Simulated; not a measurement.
Runs of the program on Hf. Symmetry: P6_3/mmc, No. 194, hexagonal system. Conventional cell: a = 3.197 Å, b = 3.197 Å, c = 5.058 Å, α = 90.00°, β = 90.00°, γ = 120.00°. Around Hf (site symmetry -6m2) lie 12 Hf at 3.13 to 3.20 Å.

| task | level | potentials or basis | spin | cell | k mesh | cutoff (eV) | smearing | moments locked | basis error allowed | gap on the mesh (eV) | pressure (GPa) | moment (μB) | largest force (eV/Å) |
| --- | --- | --- | --- | --- | --- | --- | --- | --- | --- | --- | --- | --- | --- |
| single point | PBE | all-electron LAPW, scalar-relativistic | off | as given | 10 × 10 × 5 | 213 | fermi-dirac 0.05 eV | - | 0.001 eV/atom | none | 0.6 | - | - |
| single point | PBE | all-electron LAPW, scalar-relativistic | off | atoms moved at random, drawn with an rms of 0.05 Å | 10 × 10 × 5 | 222 | fermi-dirac 0.05 eV | - | 0.001 eV/atom | none | 0.7 | - | 0.17 |
| single point | r2SCAN-PBE | all-electron LAPW, scalar-relativistic | collinear, antiferromagnetic start, moments held on the sites | atoms moved at random, drawn with an rms of 0.02 Å | 10 × 10 × 5 | 198 | gaussian 0.05 eV | each atom's moment, at its start value | 0.002 eV/atom | none | - | 0.00 | 0.03 |
| band structure | PBE | all-electron LAPW, scalar-relativistic | non-collinear, antiferromagnetic start | volume scaled by 0.96 | 8 × 8 × 4 | 238 | fermi-dirac 0.05 eV | - | 0.0005 eV/atom | - | 5.4 | 0.00 | - |
| electric field gradients | PBEsol+D3(BJ)+ATM | all-electron PAW datasets made for the crystal | off | as given | - | 400 | fermi-dirac 0.1 eV | - | - | none | (a) | - | - |
| phonons | PBE | all-electron LAPW, scalar-relativistic | collinear, antiferromagnetic start | as given | 10 × 10 × 5 | 230 | methfessel-paxton 0.05 eV | - | 0.001 eV/atom | none | - | 0.00 | - |

Task: Estimate the missing entries.

Result: (a) -6.9.

Caveats: the SCF stop doesn't bound the stress (some runs); each atom's moment is held at its typed value, so this isn't a free magnetic state (some runs); the k mesh is thin for a metal, which can move the energy by tens of meV per atom (some runs); spin-orbit coupling is left out, which moves the levels of the heavy elements (some runs); the starting moments weren't kept (some runs); pairwise dispersion overbinds metals, which lowers pressure and volume (some runs); the program listed the state as in doubt (some runs).

A k mesh can miss the band edges, and the runs leave out spin-orbit coupling on Hf.

A gap of «none» marks a metal or a gap under the smearing width.

The runs don't all hold the same shells in valence.

Run times: 6 timed runs behind this needed 6.3 s to 6.2 min of wall time each (median 94 s), on one thread of AMD EPYC 9R45 (Zen 5) or Intel Xeon 6975P-C (Granite Rapids). For example: PBE single point (2 runs, 2 atoms), 9.4 to 54 s each; PBE band structure (2 atoms), 2.2 min; PBE phonon run, 3 min; r2SCAN-PBE single point (2 atoms), 6.2 min. Launch command: `dft run input.yaml --threads 1 --pin off --max-ram 2560MiB --backend cpu --events-out ev --progress --plain --runs-dir out`. The times give a sense of scale, and aren't a controlled comparison. The hosts were shared with other jobs. The program was a development build.
